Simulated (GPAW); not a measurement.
The system is C, a slab with vacuum.

```
CELL_PARAMETERS angstrom
2.45617 0.00000 0.00000
-1.22809 2.12711 0.00000
0.00000 0.00000 8.52380
ATOMIC_POSITIONS crystal
C 0.66667 0.33333 0.00000
C 0.33333 0.66667 0.00000
```

Program: GPAW 26.7.0. Alike in all runs: task single point; potentials or basis GPAW PAW data sets (gpaw-data 1.2.1), pw; no spin polarisation; cell as given; k mesh 4 × 4 × 1; cutoff (eV) 600; smearing fermi-dirac 0.05 eV; the mesh is coarse, so values aren't converged.

**Question.** Order these runs on this cell by their band gap on the k mesh, lowest first.
A. level PBEh(alpha); exact-exchange share 0.2
B. level PBEh(alpha); exact-exchange share 0.5
C. level PBEh(alpha); exact-exchange share 0.35
D. level PBEh(alpha); exact-exchange share 0.1
E. level PBE0; exact-exchange share 0.25

**Answer.** D (4.76 eV), A (5.44 eV), E (5.79 eV), C (6.47 eV), B (7.49 eV).

Caveats: all runs use coarse meshes.

A k mesh can miss the band edges.

Runs at the PBE level aren't shown here.

Wall time of the runs with 2 atoms in the input: PBE0 single point, 16 s; PBEh(alpha) single point (4 runs), 15 to 19 s each. They ran on 4 MPI ranks of Arm Neoverse V2. Each time covers all that its run computed. The hosts were shared, so the times are rough.
